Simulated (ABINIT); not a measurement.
Set up this calculation in ABINIT 10.8.3 (patched build), as the native input.

```yaml
Task: band structure
Functional: PBEsol
Potentials_or_basis: JTH PAW PBE v2.0
Cutoff: 544 eV
k_mesh: 9 × 9 × 9
Occupations: fermi-dirac, width 0.05 eV
Spin: spin-orbit coupling, no magnetisation
Fine-grid_cutoff: 1088.46 eV
Exchange_and_correlation_inside_the_PAW_spheres: full angular mesh (pawxcdev 0, this build's default; the released program takes 1)
```

The system is ZrS.

```
Zr S
1.0
     0.00000    2.62500    2.62500
     2.62500    0.00000    2.62500
     2.62500    2.62500    0.00000
Zr S
1 1
Direct
  0.00000 0.00000 0.00000
  0.50000 0.50000 0.50000
```

These files were run (other wordings do the same):

run.abi

```
# Datasets: ground state, then fixed potential
ndtset 2

# Pseudopotentials
pp_dirpath "./"
pseudos "Zr.GGA_PBE-JTH.xml, S.GGA_PBE-JTH.xml"

# Structure
acell 3*1.0
rprim
     0.0000000000     4.9605310771     4.9605310771
     4.9605310771     0.0000000000     4.9605310771
     4.9605310771     4.9605310771     0.0000000000
ntypat 2
znucl 40 16
natom 2
typat 1 2
xred
     0.0000000000     0.0000000000     0.0000000000
     0.5000000000     0.5000000000     0.5000000000

# Plane-wave basis
ecut 20.0
pawecutdg 40.0

# Exchange and correlation
ixc -116133

# Bands and occupations
occopt 3
tsmear 0.00183747

# Spin
nspinor 2
nspden 1
pawspnorb 1

# SCF cycle
nstep 100

# Output
iomode 3
prtwf 0
prteig 0
prtebands 0
enunit 1
prtden1 1

# Dataset 1
kptopt1 4
ngkpt1 9 9 9
nshiftk1 1
shiftk1 0.0 0.0 0.0
nband1 26
tolvrs1 1.0e-9

# Dataset 2: bands along G-X-W-K-G-L-U-W-L-K
iscf2 -2
getden2 1
nband2 38
nbdbuf2 8
tolwfr2 1.0e-11
kptopt2 -9
ndivsm2 8
prteig2 1
kptbounds2
     0.0000000000     0.0000000000     0.0000000000
     0.5000000000     0.0000000000     0.5000000000
     0.5000000000     0.2500000000     0.7500000000
     0.3750000000     0.3750000000     0.7500000000
     0.0000000000     0.0000000000     0.0000000000
     0.5000000000     0.5000000000     0.5000000000
     0.6250000000     0.2500000000     0.6250000000
     0.5000000000     0.2500000000     0.7500000000
     0.5000000000     0.5000000000     0.5000000000
     0.3750000000     0.3750000000     0.7500000000
```

Potentials or basis: JTH PAW PBE v2.0.

Launch:

```console
$ abinit run.abi > log 2>&1
```

It gave:

The pressure is -6.7 GPa. The band gap on the k mesh is none (metal or under the smearing width). The valence electrons inside the program's atomic spheres are Zr 9.05; S 3.66.

Caveat: the PAW data sets were made with another functional, which shifts forces and pressure a little.

Wall time 2.9 min on 1 thread of AMD EPYC 9R14 (Zen 4), on a shared host, peak memory 0.27 GiB.
